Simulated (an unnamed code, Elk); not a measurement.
What DFT gives for BeTe (F-43m)

The conventional cell has a = 5.606 Å, b = 5.606 Å, c = 5.606 Å, α = 90.00°, β = 90.00°, γ = 90.00°. Be (atom 1) has 4 Te at 2.43 Å as nearest neighbours. Te (atom 2) is surrounded by 4 Be at 2.43 Å.

The unnamed code runs use the cell relaxed by PAW under their functional, Elk runs the cell as listed.

**Question.** What are its gap and electron mass? (PBEsol, all-electron LAPW in the unnamed code, scalar-relativistic; a = 5.606 Å; k mesh 8×8×8, fixed occupations, basis error target 1 meV/atom)

**Answer.** Kohn-Sham band edges (the gap between refined extrema, the direct gap on the fine mesh): gap = 1.84 eV, least direct gap = 3.61 eV, electron conductivity mass = 0.342 mₑ, ε∞ without local fields (PAW) = 8.15.

**Question.** How far does TB-mBJ open the gap? (TB-mBJ, all-electron APW+lo in Elk 11.2.3 with local patches, scalar-relativistic; a = 5.540 Å; k mesh 16×16×16, Fermi-Dirac smearing of 0.027 eV, RKmax 7.5; semilocal: LDA on 16×16×16)

**Answer.** Kohn-Sham gaps on a k mesh: semilocal gap = 1.77 eV, TB-mBJ gap = 2.52 eV, c = 1.18.

**Question.** How stiff is it? (PBEsol, all-electron LAPW in the unnamed code, scalar-relativistic; a = 5.606 Å; k mesh 8×8×8, strains of ±0.005, fixed occupations, basis error target 0.5 meV/atom)

**Answer.** Elastic moduli (Hill averages, relaxed ions; θ_D from sound speeds over directions): B = 60.2 GPa, G = 41.0 GPa, C11 = 100 GPa, C44 = 50.6 GPa, ν = 0.222, θ_D = 330 K.

Caveats: no spin-orbit coupling on heavy atoms (band edges, TB-mBJ); semilocal gaps are low, and light masses and ε∞ follow the gap (band edges); the listed cell is idealised, measured hot or off later refinements (TB-mBJ); TB-mBJ has no energy functional, levels alone carry meaning (TB-mBJ); constants at zero field, no piezoelectric stiffening (moduli).

Timing (inputs of 2 atoms), wall time on one thread of various Arm Neoverse and Intel Xeon processors: PBEsol band structure in the unnamed code (2 runs), 22 to 26 s each; PBEsol elastic-constant run in the unnamed code, 89 s. The hosts were shared with other jobs. The unnamed code was a development build.
